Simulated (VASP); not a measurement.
# TiO2 (P4_2/mnm) in VASP: settings compared

Aim: see how the results for TiO2 move with the level of theory and the settings. Levels: PBE, r2SCAN. Tasks: band structure.

Everything below comes from runs of VASP 6.6.1. Logs are shortened: lines on timing, memory, paths and dates and some standing lists are left out, and cuts for length are marked.

**The experiment to reproduce.**

“Shallow Valence Band of Rutile GeO2 and P-type Doping”, 2020, arxiv:2011.08928 quotes, for a bulk crystal of TiO2 at 1.6 K: band gap 3.03 eV (direct).

How close the calculation comes is told below.

## 1. Starting point

The structure is tetragonal, space group P4_2/mnm (No. 136). Conventional cell: a = 4.600 Å, b = 4.600 Å, c = 2.959 Å, α = 90.00°, β = 90.00°, γ = 90.00°. Around Ti (site symmetry mmm) lie 6 O at 1.95 to 1.98 Å. Around O (site symmetry m2m) lie 3 Ti at 1.95 to 1.98 Å.

The cell is a database's computed one.

## 2. Band structure, PBE

Contents of INCAR:

```
SYSTEM = TiO2
  ALGO = Fast
  EDIFF = 1E-6
  ENCUT = 250
  GGA = PE
  ISIF = 2
  ISMEAR = 0
  LASPH = .True.
  LCHARG = .False.
  LMAXMIX = 4
  LREAL = .False.
  LWAVE = .False.
  NELM = 60
  PREC = Accurate
  SIGMA = 0.02
```

Contents of KPOINTS:

```
k-points
0
Gamma
  4 4 4
  0 0 0
```

Contents of POSCAR:

```
TiO2
1.0
    4.5998373239      0.0000000000      0.0000000000
    0.0000000000      4.5998373239      0.0000000000
    0.0000000000      0.0000000000      2.9592135600
Ti O
2 4
Direct
    0.0000000000      0.0000000000      0.5000000000
    0.5000000000      0.5000000000      0.0000000000
    0.3043213200      0.3043213200      0.5000000000
    0.1956786800      0.8043213200      0.0000000000
    0.8043213200      0.1956786800      0.0000000000
    0.6956786800      0.6956786800      0.5000000000
```

Contents of KPOINTS_OPT:

```
path GXMGZRAZ,XR,MA
10
line-mode
reciprocal
 0.0000000000  0.0000000000  0.0000000000  G
 0.0000000000  0.5000000000  0.0000000000  X

 0.0000000000  0.5000000000  0.0000000000  X
 0.5000000000  0.5000000000  0.0000000000  M

 0.5000000000  0.5000000000  0.0000000000  M
 0.0000000000  0.0000000000  0.0000000000  G

 0.0000000000  0.0000000000  0.0000000000  G
 0.0000000000  0.0000000000  0.5000000000  Z

 0.0000000000  0.0000000000  0.5000000000  Z
 0.0000000000  0.5000000000  0.5000000000  R

 0.0000000000  0.5000000000  0.5000000000  R
 0.5000000000  0.5000000000  0.5000000000  A

 0.5000000000  0.5000000000  0.5000000000  A
 0.0000000000  0.0000000000  0.5000000000  Z

 0.0000000000  0.5000000000  0.0000000000  X
 0.0000000000  0.5000000000  0.5000000000  R

 0.5000000000  0.5000000000  0.0000000000  M
 0.5000000000  0.5000000000  0.5000000000  A
```

Potentials or basis: VASP PAW PBE potentials, release 64 (Ti, O).

Started as:

```bash
$ cat potpaw_PBE.64/Ti/POTCAR potpaw_PBE.64/O/POTCAR > POTCAR
$ mpirun -np 1 vasp_std > vasp.out
```

OUTCAR:

```text
SYSTEM = TiO2
   EDIFF = 1E-6
   ENCUT = 250
   GGA = PE
   ISIF = 2
   ISMEAR = 0
   LASPH = .True.
   LREAL = .False.
   NELM = 60
   PREC = Accurate

 ion  position               nearest neighbor table
   1  0.000  0.000  0.500-   4 1.95   5 1.95   4 1.95   5 1.95   3 1.98   6 1.98
   2  0.500  0.500  0.000-   3 1.95   6 1.95   3 1.95   6 1.95   5 1.98   4 1.98
   3  0.304  0.304  0.500-   2 1.95   2 1.95   1 1.98
   4  0.196  0.804  0.000-   1 1.95   1 1.95   2 1.98
   5  0.804  0.196  0.000-   1 1.95   1 1.95   2 1.98
   6  0.696  0.696  0.500-   2 1.95   2 1.95   1 1.98

  LATTYP: Found a simple tetragonal cell.
 ALAT       =     4.5998373239
 C/A-ratio  =     0.6433300466

  Lattice vectors:

 A1 = (   4.5998373239,   0.0000000000,   0.0000000000)
 A2 = (   0.0000000000,   4.5998373239,   0.0000000000)
 A3 = (   0.0000000000,   0.0000000000,   2.9592135600)

Analysis of symmetry for initial positions (statically):
=====================================================================
 Subroutine PRICEL returns:
 Original cell was already a primitive cell.

 Routine SETGRP: Setting up the symmetry group for a
 simple tetragonal supercell.

 Subroutine GETGRP returns: Found 16 space group operations
 (whereof  8 operations were pure point group operations)
 out of a pool of 16 trial point group operations.

The static configuration has the point symmetry D_2h.
 The point group associated with its full space group is D_4h.

Analysis of symmetry for dynamics (positions and initial velocities):
=====================================================================
 Subroutine PRICEL returns:
 Original cell was already a primitive cell.

 Routine SETGRP: Setting up the symmetry group for a
 simple tetragonal supercell.

 Subroutine GETGRP returns: Found 16 space group operations
 (whereof  8 operations were pure point group operations)
 out of a pool of 16 trial point group operations.

The dynamic configuration has the point symmetry D_2h.
 The point group associated with its full space group is D_4h.

 Subroutine INISYM returns: Found 16 space group operations
 (whereof  8 operations are pure point group operations),
 and found     1 'primitive' translations

----------------------------------------------------------------------------------------

                                     Primitive cell

  volume of cell :      62.6125

  direct lattice vectors                    reciprocal lattice vectors
     4.599837324  0.000000000  0.000000000     0.217398993  0.000000000  0.000000000
     0.000000000  4.599837324  0.000000000     0.000000000  0.217398993  0.000000000
     0.000000000  0.000000000  2.959213560     0.000000000  0.000000000  0.337927622

  length of vectors
     4.599837324  4.599837324  2.959213560     0.217398993  0.217398993  0.337927622

  position of ions in fractional coordinates (direct lattice)
     0.000000000  0.000000000  0.500000000
     0.500000000  0.500000000  0.000000000
     0.304321320  0.304321320  0.500000000
     0.195678680  0.804321320  0.000000000
     0.804321320  0.195678680  0.000000000
     0.695678680  0.695678680  0.500000000

  ion indices of the primitive-cell ions
   primitive index   ion index
                 1           1
                 2           2
                 3           3
                 4           4
                 5           5
                 6           6

----------------------------------------------------------------------------------------

 KPOINTS: k-points

Automatic generation of k-mesh.
 Grid dimensions read from file:
 generate k-points for:    4    4    4

 Generating k-lattice:

  Cartesian coordinates                     Fractional coordinates (reciprocal lattice)
     0.054349748  0.000000000  0.000000000     0.250000000  0.000000000  0.000000000
     0.000000000  0.054349748  0.000000000     0.000000000  0.250000000  0.000000000
     0.000000000  0.000000000  0.084481905     0.000000000  0.000000000  0.250000000

  Length of vectors
     0.054349748  0.054349748  0.084481905

  Shift w.r.t. Gamma in fractional coordinates (k-lattice)
     0.000000000  0.000000000  0.000000000

 Subroutine IBZKPT returns following result:
 ===========================================

 Found     18 irreducible k-points:

 Following reciprocal coordinates:
            Coordinates               Weight
  0.000000  0.000000  0.000000      1.000000
  0.250000  0.000000  0.000000      4.000000
  0.500000  0.000000  0.000000      2.000000
  0.250000  0.250000  0.000000      4.000000
  0.500000  0.250000  0.000000      4.000000
  0.500000  0.500000  0.000000      1.000000
[... 10 lines left out ...]
  0.500000  0.250000  0.500000      4.000000
  0.500000  0.500000  0.500000      1.000000
   k-points           NKPTS =     18   k-points in BZ     NKDIM =     18   number of bands    NBANDS=     20
   number of dos      NEDOS =    301   number of ions     NIONS =      6
   total plane-waves  NPLWV =   9216
   dimension x,y,z NGX =    24 NGY =   24 NGZ =   16
   dimension x,y,z NGXF=    48 NGYF=   48 NGZF=   32
   ions per type =               2   4
   NGX,Y,Z   is equivalent  to a cutoff of   8.67,  8.67,  8.99 a.u.
   NGXF,Y,Z  is equivalent  to a cutoff of  17.35, 17.35, 17.98 a.u.
 SYSTEM =  TiO2
   PREC   = accura    normal or accurate (medium, high low for compatibility)
   ISTART =      0    job   : 0-new  1-cont  2-samecut
   ICHARG =      2    charge: 1-file 2-atom 10-const
   ISPIN  =      1    spin polarized calculation?
   LNONCOLLINEAR =      F non collinear calculations
   LSORBIT =      F    spin-orbit coupling
   LASPH  =      T    aspherical Exc in radial PAW
   ENCUT  =  250.0 eV  18.37 Ry    4.29 a.u.   5.93  5.93  3.82*2*pi/ulx,y,z
   NELM   =     60;   NELMIN=  2; NELMDL= -5     # of ELM steps
   EDIFF  = 0.1E-05   stopping-criterion for ELM
   LREAL  =      F    real-space projection
   EDIFFG = 0.1E-04   stopping-criterion for IOM
   NSW    =      0    number of steps for IOM
   IBRION =     -1    ionic relax: 0-MD 1-quasi-New 2-CG
   NFREE  =      0    steps in history (QN), initial steepest desc. (CG)
   ISIF   =      2    stress and relaxation
   ISYM   =      2    0-nonsym 1-usesym 2-fastsym
   POTIM  = 0.5000    time-step for ionic-motion
   TEBEG  =    0.0;   TEEND  =   0.0 temperature during run
   PSTRESS=    0.0 pullay stress
   NELECT =      32.0000    total number of electrons
   NUPDOWN=      -1.0000    fix difference up-down
   EMIN   =  10.00;   EMAX   =-10.00  energy-range for DOS
   EFERMI =   0.00;   METHOD = LEGACY
   ISMEAR =     0;   SIGMA  =   0.02  broadening in eV -4-tet -1-fermi 0-gaus
   EFERMI_NEDOS =   21; number of points for ismear=-14 and -15
   IALGO  =     68    algorithm
   IMIX   =      4    mixing-type and parameters
     AMIX     =   0.40;   BMIX     =  1.00
     AMIX_MAG =   1.60;   BMIX_MAG =  1.00
  volume/ion in A,a.u.               =      10.44        70.42
  Fermi-wavevector in a.u.,A,eV,Ry     =   1.308894  2.473451 23.309541  1.713203
  Thomas-Fermi vector in A             =   2.439530
   LORBIT       =      0    0 simple, 1 ext, 2 COOP (PROOUT), +10 PAW based schemes
   GGA     = PE    functional components
   LHFCALC =     F    Hartree Fock is set to
   AEXX    =    0.0000 exact exchange contribution
   IVDW    =     0    specifies the selected vdW correction
   LEPSILON=     F    determine dielectric tensor
   LRPA    =     F    only Hartree local field effects (RPA)
 non-spin polarized calculation
 RMM-DIIS sequential band-by-band and
 Gauss-broadening in eV      SIGMA  =   0.02
  energy-cutoff  :      250.00
  volume of cell :       62.61
 maximum number of plane-waves:       592
 NGX is ok and might be reduce to    24
   NGX = 11   NGY = 11   NGZ =  7

 number of electron      31.9999985 magnetization

 Free energy of the ion-electron system (eV)
  ---------------------------------------------------
  ext. energy  EPLUGINS =         0.00000000
  ---------------------------------------------------
  free energy    TOTEN  =       -54.10009577 eV

  energy without entropy =      -54.10009577  energy(sigma->0) =      -54.10009577

 E-fermi :   1.8766     XC(G=0): -11.1758

 val. band max:        1.7716977798   @ k =   0.0000   0.0000   0.0000
 cond. band min:       3.5232691021   @ k =   0.0000   0.0000   0.0000
 fundamental gap:      1.7515713223
 Fermi energy:         1.8766154969

 k-point     1 :       0.0000    0.0000    0.0000
  band No.  band energies     occupation
      1     -16.8243      2.00000
      2     -15.6333      2.00000
      3     -15.0996      2.00000
      4     -15.0996      2.00000
      5      -3.9476      2.00000
      6      -3.6115      2.00000
[... 12 lines left out ...]
     19       4.0426      0.00000
     20       4.1229      0.00000

 k-point     2 :       0.2500    0.0000    0.0000
  band No.  band energies     occupation
      1     -16.6088      2.00000
      2     -15.7126      2.00000
      3     -15.2347      2.00000
      4     -15.1458      2.00000
      5      -3.5683      2.00000
      6      -3.3781      2.00000
[... 12 lines left out ...]
     19       4.3681      0.00000
     20       4.4530      0.00000

 k-point     3 :       0.5000    0.0000    0.0000
  band No.  band energies     occupation
      1     -16.1396      2.00000
      2     -16.1396      2.00000
      3     -15.2739      2.00000
      4     -15.2739      2.00000
      5      -3.1543      2.00000
      6      -3.1543      2.00000
[... 12 lines left out ...]
     19       4.6502      0.00000
     20       4.6576      0.00000

 k-point     4 :       0.2500    0.2500    0.0000
  band No.  band energies     occupation
      1     -16.4900      2.00000
      2     -15.8059      2.00000
      3     -15.2730      2.00000
      4     -15.1677      2.00000
      5      -3.7965      2.00000
      6      -3.0426      2.00000
[... 12 lines left out ...]
     19       4.2528      0.00000
     20       4.7985      0.00000

 k-point     5 :       0.5000    0.2500    0.0000
  band No.  band energies     occupation
      1     -16.1394      2.00000
      2     -16.1394      2.00000
      3     -15.2553      2.00000
      4     -15.2553      2.00000
      5      -3.5273      2.00000
      6      -3.5273      2.00000
[... 12 lines left out ...]
     19       4.4010      0.00000
     20       4.4010      0.00000
[... 215 lines left out ...]
      6      -3.2264      2.00000
[... 12 lines left out ...]
     19       5.5924      0.00000
     20       5.5928      0.00000

 k-point    16 :       0.2500    0.2500    0.5000
  band No.  band energies     occupation
      1     -15.7463      2.00000
      2     -15.5348      2.00000
      3     -15.4678      2.00000
      4     -15.2443      2.00000
      5      -3.2550      2.00000
      6      -2.5800      2.00000
[... 12 lines left out ...]
     19       4.9354      0.00000
     20       5.6821      0.00000

 k-point    17 :       0.5000    0.2500    0.5000
  band No.  band energies     occupation
      1     -15.6686      2.00000
      2     -15.6686      2.00000
      3     -15.3038      2.00000
      4     -15.3038      2.00000
      5      -3.1355      2.00000
      6      -3.1355      2.00000
[... 12 lines left out ...]
     19       5.3201      0.00000
     20       5.3202      0.00000

 k-point    18 :       0.5000    0.5000    0.5000
  band No.  band energies     occupation
      1     -15.5715      2.00000
      2     -15.5715      2.00000
      3     -15.3980      2.00000
      4     -15.3980      2.00000
      5      -2.8513      2.00000
      6      -2.8513      2.00000
[... 12 lines left out ...]
     19       4.8948      0.00000
     20       4.8949      0.00000

------------------------ aborting loop because EDIFF is reached ----------------------------------------

  FORCE on cell =-STRESS in cart. coord.  units (eV):
  Direction    XX          YY          ZZ          XY          YZ          ZX
  --------------------------------------------------------------------------------------
  -------------------------------------------------------------------------------------
  Total      -37.7625756    -37.7625756    -37.2994653     -0.0000000      0.0000000      0.0000000
  in kB     -966.2976778   -966.2976778   -954.4472571     -0.0000000      0.0000000      0.0000000
  external PRESSURE =    -962.3475376 kB  Pullay stress =       0.0000000 kB

 VOLUME and BASIS-vectors are now :
 -----------------------------------------------------------------------------
  energy-cutoff  :      250.00
  volume of cell :       62.61
      direct lattice vectors                 reciprocal lattice vectors
     4.599837324  0.000000000  0.000000000     0.217398993  0.000000000  0.000000000
     0.000000000  4.599837324  0.000000000     0.000000000  0.217398993  0.000000000
     0.000000000  0.000000000  2.959213560     0.000000000  0.000000000  0.337927622

 POSITION                                       TOTAL-FORCE (eV/Angst)
 -----------------------------------------------------------------------------------
      0.00000      0.00000      1.47961        -0.000000      0.000000     -0.000000
      2.29992      2.29992      0.00000        -0.000000      0.000000     -0.000000
      1.39983      1.39983      1.47961        -0.157882     -0.157882     -0.000000
      0.90009      3.69975      0.00000         0.157882     -0.157882     -0.000000
      3.69975      0.90009      0.00000        -0.157882      0.157882      0.000000
      3.20001      3.20001      1.47961         0.157882      0.157882      0.000000
 -----------------------------------------------------------------------------------
    total drift:                                0.000000      0.000000     -0.000000

  FREE ENERGIE OF THE ION-ELECTRON SYSTEM (eV)
  ---------------------------------------------------
  free  energy   TOTEN  =       -54.1000957663 eV

  energy  without entropy=      -54.1000957663  energy(sigma->0) =      -54.10009577
```

Wall time 17 s (1 thread of Intel Xeon 6975P-C (Granite Rapids), shared host); peak memory 0.13 GiB.

The run converged, but a check on its numbers failed (symmetry, net force, bounds or a known fault of this set-up), so they aren't taken as properties of the crystal.

Caveat: the k mesh is coarse (spacing up to 0.53 Å⁻¹), so the values aren't converged; the cutoff lies under the usual one of these potentials, so the numbers hold a large basis-set error; the pressure on the cell as given is tens of GPa.

## 3. Band structure, PBE

Edit INCAR of step 2 so:

```diff
@@ -3,3 +3,3 @@
   EDIFF = 1E-6
-  ENCUT = 250
+  ENCUT = 450
   GGA = PE
```

Contents of KPOINTS:

```
k-points
0
Gamma
  6 6 8
  0 0 0
```

POSCAR is that of step 2.

KPOINTS_OPT is that of step 2.

Potentials or basis: VASP PAW PBE potentials, release 64 (Ti_sv_GW, O_GW).

Started as:

```bash
$ cat potpaw_PBE.64/Ti_sv_GW/POTCAR potpaw_PBE.64/O_GW/POTCAR > POTCAR
$ mpirun -np 1 vasp_std > vasp.out
```

Wall time 1.8 min (1 thread of Intel Xeon 6975P-C (Granite Rapids), shared host); peak memory 0.24 GiB.

Results (log left out):

```yaml
Free_energy: -58.2520 eV
Band_gap_on_the_k_mesh: 1.87 eV, direct
Band_gap_along_the_path: 1.87 eV, direct
```

Forces on the atoms (eV/Å):
```
Ti   0.000  0.000  0.000
Ti   0.000  0.000  0.000
O    0.002  0.002  0.000
O   -0.002  0.002  0.000
O    0.002 -0.002  0.000
O   -0.002 -0.002  0.000
```

Levels at the corners of the path, in eV from the valence-band top:
```
point  band 22  band 23  band 24  band 25  band 26  band 27
    Γ    -0.46    -0.46     0.00     1.87     2.19     2.45
    X    -1.65    -0.75    -0.75     2.52     2.60     3.03
    X    -1.65    -0.75    -0.75     2.52     2.57     3.05
    M    -1.31    -1.08    -1.08     1.89     1.89     2.51
    M    -1.31    -1.08    -1.08     1.89     1.89     2.51
    Γ    -0.46    -0.46     0.00     1.88     2.17     2.41
    Γ    -0.46    -0.46     0.00     1.88     2.15     2.42
    Z    -2.37    -1.43    -1.43     2.96     3.05     3.17
    Z    -2.37    -1.43    -1.43     2.97     3.01     3.19
    R    -2.04    -1.04    -1.04     1.90     1.90     3.21
    R    -2.04    -1.04    -1.04     1.90     1.91     3.20
    A    -1.29    -0.68    -0.68     2.60     2.64     3.20
    A    -1.29    -0.68    -0.68     2.60     2.64     3.20
    Z    -2.37    -1.43    -1.43     2.97     3.00     3.18
    X    -1.65    -0.75    -0.75     2.52     2.55     3.03
    R    -2.04    -1.04    -1.04     1.90     1.91     3.20
    M    -1.31    -1.08    -1.08     1.89     1.90     2.51
    A    -1.29    -0.68    -0.68     2.60     2.68     3.20
```

Caveat: the cutoff is under 1.25 times the usual one of these potentials, so pressure, stress and relaxed cells hold a basis-set (Pulay) error.

(Part 1 of 2 ends here.)
